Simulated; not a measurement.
# HgF: stress in a strained cell, part 2 of 2

HgF is deformed so: zz strain of +2 %. What stress and forces result, by LAPW, PAW and all-electron datasets made for the crystal?

DFT PBEsol; a database cell (COD). «Crystal datasets» are all-electron PAW datasets made for this crystal. Earlier steps stand in the parts before.

**5. All-electron PAW on datasets made for the crystal**

input.yaml reads:

```yaml
crystal:
  lattice:
    - [-1.83, 1.83, 5.559]
    - [1.83, -1.83, 5.559]
    - [1.83, 1.83, -5.559]
  atoms:
    - { symbol: Hg, position: [0.111, 0.111, 0.0] }
    - { symbol: Hg, position: [0.889, 0.889, 0.0] }
    - { symbol: F, position: [0.323, 0.323, 0.0] }
    - { symbol: F, position: [0.677, 0.677, 0.0] }
kpoints:
  mp_grid: { grid: [10, 10, 10] }
scf:
  occupations: { method: fermi_dirac, width: 0.02 }
hamiltonian:
  xc: pbesol
  pseudopotentials: { kind: all_electron, datasets: crystal }
output:
  forces: true
  stress: true
  eigenvalues: true
  efg: { contact_densities: true }
```

Launch:

```bash
$ dft run input.yaml --threads 1 --pin off --max-ram 4096MiB --backend cpu --events-out ev --progress --plain --runs-dir out
```

Log:

```text
basis.fft_grid_basis auto: the FFT boxes are laid along the combinations [[1, 0, 1], [0, 1, 1], [0, 0, 1]] of the cell's own vectors, 3.660, 3.660 and 6.132 Å long. The dense box has 24×24×40 points. Along the cell's own vectors, as sized, it would have 40×40×40, 2.78 times as many. Of the 16 symmetry operations that the crystal satisfies within crystal.symmetry.tolerance (time reversal apart; of a slab, those that keep its plane) the dense box along the cell's own vectors carries 16, and the one as laid loses 12 of those. basis.fft_grid_basis: typed keeps the cell's own vectors: state it where this run's energies or levels are differenced outside the engine with another run's, or held beside a run that keeps those vectors.
hamiltonian.pseudopotentials.datasets: crystal makes datasets for this crystal and solves the spheres of its atoms anew in each pass: cutoff 340.0 eV, the density's 1360.0 eV; for an error of 0.50 meV an atom under PBE, 2.0 meV for the cell; an energy difference from a run of another recipe may be off by several times the error for the cell, under r2SCAN by more, where some 0.1 meV an atom stays at smaller errors; F in spheres of 1.122 Å, 7 of its electrons in bands; Hg in spheres of 1.233 Å, 12 of its electrons in bands, 8 on its site; only band paths and densities of states list, in semicore columns, the levels of the semicore shells that are solved separately: 5s of Hg, 5p of Hg
Hg: output.efg is read without spin–orbit coupling, which moves field gradients at and beside such atoms by some per cent and up to a factor of two; PAW files take it under magnetization.noncollinear and magnetization.spin_orbit
Engine: dft
Pseudopotentials: kind: all_electron
Pseudopotential: Hg, paw, valence charge 20, recommended cutoff 340 eV (normal), Koelling and Harmon's equation, gaussian nucleus
Pseudopotential: F, paw, valence charge 7, recommended cutoff 340 eV (normal), Koelling and Harmon's equation, gaussian nucleus
Functional definition: PBEsol
  exchange = pbesol_x
  correlation = pbesol_c
Crystal: 4 atoms, lattice volume = 74.466 Å³
Basis set: ecut = 340 eV, 1069 PW (Γ), FFT grids on a1+a3, a2+a3, a3, exchange–correlation on 48×48×80 points (8 copies of the dense FFT grid, shifted against one another)
Bands: 23, of which v1, the nominal top of the filled ones, is band 19 counted from 1 (18 counted from 0)
Symmetry: 16 space group operations
Space group: I4/mmm (ITA 139), of the structure as read, at distance tolerance 4.2e-5 Å
k-points: 102 of 1000
Non-local potential: Hg, projectors of the file, l = 0: 1, l = 1: 1, l = 2: 2
Non-local potential: F, projectors of the file, l = 0: 2, l = 1: 2
PAW form: soft (Blöchl's): semilocal exchange-correlation on the pseudo side does not see the compensation charge
PAW one-centre angular grid: Hg, 590 points (default); XC on its mesh's 1777 points in the sphere
PAW one-centre angular grid: F, 110 points (default); XC on its mesh's 1967 points in the sphere
Initial density: superposition of atomic densities (neutral atoms: chi_scale 0, normalization atom)
Initial wavefunctions: pseudopotential atomic-orbital guess
Functional: x = pbesol(κ = 0.804, μ = 0.12345679012345678), c = pbesol(β = 0.046)
iter 1 solved again at ethr=1.81e-2 eV; its pass at ethr=1.00e-1 eV (dr2=6.86e0 eV) is discarded
SCF iter   1: F=—  HF=-1072791.714570 eV  |F-HF|=—  |Δ(HF+E_count)|=         —  Δρ=8.71e-2  dr2=6.97e0  ethr=1.81e-2  ⟨swp⟩=2.1  Hψ=11451  notcnv=0
preconditioner: auto → Resta (q_TF=auto, 2.439 Å⁻¹)  ε∞=6.0  [insulator: Δε(μ)=0.622 eV  Ē_g=11.919 eV  σ=0.020 eV  W_gap=1.00  n_scr=24 (ndim 8)  ℏωp=26.5 eV  f_vac=0.032  D(μ)=0.00/eV (n_scr^D=0)  ε∞_Penn≈6.0]
iter 2 solved again at ethr=1.16e-3 eV; its pass at ethr=1.81e-2 eV (dr2=4.40e-1 eV) is discarded
SCF iter   2: F=—  HF=-1072789.827306 eV  |F-HF|=—  |Δ(HF+E_count)|=    1.89e0  Δρ=2.94e-2  dr2=4.36e-1  ethr=1.16e-3  ⟨swp⟩=2.3  Hψ=10454  notcnv=0  defer=19
SCF iter   3: F=—  HF=-1072789.578641 eV  |F-HF|=—  |Δ(HF+E_count)|=   2.49e-1  Δρ=1.79e-2  dr2=3.41e-1  ethr=1.15e-3  ⟨swp⟩=3.1  Hψ=5583  notcnv=0  defer=8
SCF iter   4: F=—  HF=-1072789.488233 eV  |F-HF|=—  |Δ(HF+E_count)|=   9.04e-2  Δρ=7.85e-3  dr2=3.49e-2  ethr=8.97e-4  ⟨swp⟩=3.2  Hψ=5749  notcnv=0  defer=8
SCF iter   5: F=—  HF=-1072789.477698 eV  |F-HF|=—  |Δ(HF+E_count)|=   1.05e-2  Δρ=2.86e-3  dr2=3.71e-3  ethr=9.19e-5  ⟨swp⟩=3.2  Hψ=5018  notcnv=0  defer=19
SCF iter   6: F=—  HF=-1072789.479181 eV  |F-HF|=—  |Δ(HF+E_count)|=   1.48e-3  Δρ=4.30e-4  dr2=1.67e-4  ethr=9.76e-6  ⟨swp⟩=3.1  Hψ=4981  notcnv=0  defer=13
SCF iter   7: F=—  HF=-1072789.479192 eV  |F-HF|=—  |Δ(HF+E_count)|=   1.12e-5  Δρ=1.64e-4  dr2=2.87e-5  ethr=4.40e-7  ⟨swp⟩=3.0  Hψ=5220  notcnv=0  defer=10
SCF iter   8: F=—  HF=-1072789.479166 eV  |F-HF|=—  |Δ(HF+E_count)|=   2.60e-5  Δρ=4.37e-5  dr2=1.53e-6  ethr=7.56e-8  ⟨swp⟩=3.1  Hψ=4846  notcnv=0  defer=7
SCF iter   9: F=—  HF=-1072789.479168 eV  |F-HF|=—  |Δ(HF+E_count)|=   1.84e-6  Δρ=1.58e-5  dr2=2.07e-7  ethr=4.04e-9  ⟨swp⟩=3.1  Hψ=5333  notcnv=0  defer=4
SCF iter  10: F=-1072789.479168 eV  HF=-1072789.479168 eV  |F-HF|=5.12e-9  |Δ(HF+E_count)|=   1.89e-7  Δρ=6.92e-6  dr2=3.64e-8  ethr=5.46e-10  ⟨swp⟩=3.0  Hψ=4773  notcnv=0  defer=3
SCF 1 converged in 10 iterations: F = -1072789.479162 eV  dr2 = 3.64e-8
  Residual-converged pass: ⟨swp⟩=3.0  Hψ=4851  notcnv=0  max |occ|·‖R‖ = 6.6e-6 eV (tolerance 6.7e-6 eV)  dr2=3.64e-8  dr2_onsite=1.57e-8  max |Δocc| = 4.1e-16
SCF converged after 10 iterations
Free energy (F): -1072789.479162 eV
Harris-Foulkes:  -1072789.479162 eV  (|F-HF|=5.12e-9)
Internal energy: -1072789.479162 eV  (E = F + TS)
E sigma→0 (E₀):  -1072789.479162 eV
Past the cutoff: the bands carry plane waves up to 1.75 times it, of which those up to 1.5 times it add -0.000236 eV an atom, each by itself; the spheres take 0.000303 eV an atom off the energy for waves past 1.75 times it
By the cutoff:   a pressure is off by up to 0.007 GPa (1.2 times the spheres' own share and the shells' term, over an atom's volume, and 0.004 GPa: a bound that held against runs at twice the plane waves)
Past the cutoffs: a stress includes 0.0015 GPa for waves and charges beyond them, in addition to the slope of what the spheres take
In the spheres:  the bands' charges fall short by 1.6e-6 e at most (sound up to 1e-3), those of shells solved beside the bands by 4.5e-7 e (sound up to 5e-4)
Fermi energy:    10.032076 eV
--- Per-component energies (eV) ---
  The terms above E_closure are by the made datasets' own strengths, without shells solved beside the bands.
--- Forces (eV/Å), atoms counted from 1 ---
  atom   1  Hg    -0.00000000     0.00000000     1.87966331
  atom   2  Hg     0.00000000    -0.00000000    -1.87966331
  atom   3  F      0.00000000     0.00000000    -0.78961862
  atom   4  F     -0.00000000    -0.00000000     0.78961862
  max |Σ_I F_I| component: 4.44e-16 eV/Å
--- Stress (GPa, compression-positive) ---
       -2.421555      -0.000000      -0.000000
       -0.000000      -2.421555       0.000000
       -0.000000       0.000000      -3.535780
  P = ⅓ Tr σ = -2.7930 GPa (-27.930 kbar)
  It holds what live shells' own plane waves past their cutoff add
--- PAW observables at the nuclei: V_zz in 10²¹ V/m², potentials from the cell's mean, atoms counted from 1 ---
  atom   1  Hg V_zz =   -24.201720   η = 0.0000   by run symmetry: allowed
            electrostatic potential = -16786.511965 V   contact ρ = 14102589.992381 e/Å³
  atom   2  Hg V_zz =   -24.201720   η = 0.0000   by run symmetry: allowed
            electrostatic potential = -16786.511965 V   contact ρ = 14102589.992381 e/Å³
  atom   3  F  V_zz =    +4.711536   η = 0.0000   by run symmetry: allowed
            electrostatic potential = -740.677334 V   contact ρ = 3113.135583 e/Å³
  atom   4  F  V_zz =    +4.711536   η = 0.0000   by run symmetry: allowed
            electrostatic potential = -740.677334 V   contact ρ = 3113.135583 e/Å³
--- Band table (eV; the first three rows and the last of 102) ---
  k-point 0: bands = ["-11.4055", "-11.1109", "2.9190", "4.4158", "4.4158", "4.6511", "4.9060", "5.2292", "5.2292", "5.2332", "5.4838", "5.7735", "5.8026", "6.2266", "7.2276", "7.4859", "7.4859", "7.5343", "7.5343", "12.6071"]
  k-point 1: bands = ["-11.3842", "-11.1168", "2.9373", "4.3578", "4.3889", "4.7063", "4.8805", "5.0936", "5.0982", "5.2560", "5.5345", "5.8040", "5.8415", "6.2263", "6.8887", "7.4824", "7.5351", "7.6649", "8.1721", "12.7600"]
  k-point 2: bands = ["-11.3305", "-11.1346", "2.9822", "4.2008", "4.3325", "4.8213", "4.8306", "4.8544", "4.9848", "5.3304", "5.5824", "5.7947", "5.9638", "6.1976", "6.9437", "7.4561", "7.5137", "8.0410", "8.8251", "13.1469"]
  k-point 101: bands = ["-11.3946", "-11.1181", "3.1213", "4.1538", "4.1538", "4.5857", "4.6609", "4.9765", "5.2544", "5.2673", "5.4479", "5.8086", "5.8086", "7.0896", "7.0896", "7.4349", "7.5715", "7.5715", "8.6163", "10.5111"]
```

It took 43 s on 1 thread of Arm Neoverse V1, shared host; peak memory 0.97 GiB.

Result: pressure -2.79 GPa; gap on the k mesh 1.04 eV; largest force 1.880 eV/Å; Vzz Hg1 -24.20 (η = 0.00), F3 4.71 (η = 0.00) (10²¹ V/m²).

**6. Side by side**

Stress (GPa, compression positive):

| method | xx | yy | zz | yz | xz | xy |
| --- | --- | --- | --- | --- | --- | --- |
| LAPW | -2.42 | -2.42 | -3.54 | 0.00 | 0.00 | 0.00 |
| PAW | -2.41 | -2.41 | -3.54 | 0.00 | 0.00 | 0.00 |
| crystal datasets | -2.42 | -2.42 | -3.54 | 0.00 | 0.00 | 0.00 |

Forces (eV/Å):

| atom | LAPW x | LAPW y | LAPW z | PAW x | PAW y | PAW z | crystal datasets x | crystal datasets y | crystal datasets z |
| --- | --- | --- | --- | --- | --- | --- | --- | --- | --- |
| Hg1 | 0.000 | 0.000 | 1.879 | 0.000 | 0.000 | 1.873 | 0.000 | 0.000 | 1.880 |
| Hg2 | 0.000 | 0.000 | -1.879 | 0.000 | 0.000 | -1.873 | 0.000 | 0.000 | -1.880 |
| F3 | 0.000 | 0.000 | -0.790 | 0.000 | 0.000 | -0.790 | 0.000 | 0.000 | -0.790 |
| F4 | 0.000 | 0.000 | 0.790 | 0.000 | 0.000 | 0.790 | 0.000 | 0.000 | 0.790 |

| method | pressure (GPa) | gap on the k mesh (eV) | largest force (eV/Å) | Vzz Hg1 (10²¹ V/m²) | Vzz F3 (10²¹ V/m²) | SCF cycles, by the record's count |
| --- | --- | --- | --- | --- | --- | --- |
| LAPW | -2.79 | 1.04 | 1.879 | – | – | 10 |
| PAW | -2.79 | 1.04 | 1.873 | -24.63 | 4.74 | 7 |
| crystal datasets | -2.79 | 1.04 | 1.880 | -24.20 | 4.71 | 10 |

**7. Results**

What follows sums up all 2 parts.

```
                                 quantity                                              value
                                 pressure  LAPW -2.79, PAW -2.79, crystal datasets -2.79 GPa
largest shear or deviatoric stress (LAPW)                                           0.74 GPa
```

**Reading.** The largest part of the stress beyond the pressure is 0.74 GPa in size, in the zz component; the atoms are carried along and not relaxed. No run of the undeformed cell stands beside it, so pressure and stress hold what the given cell had before the change, as far as its symmetry allows. PAW: stress within 0.02 GPa of LAPW, forces within 7 meV/Å. Crystal datasets: stress within 0.01 GPa of LAPW, forces within 1 meV/Å. Spin-orbit coupling is left out, though the cell holds Hg; in elements this heavy it can shift bands and gaps by tenths of an eV.

The gaps are Kohn-Sham values of a semilocal functional, not quasiparticle or optical gaps. Such gaps usually fall short of the measured ones; spin-orbit coupling, left out here, narrows gaps with Hg, so the two errors partly cancel.
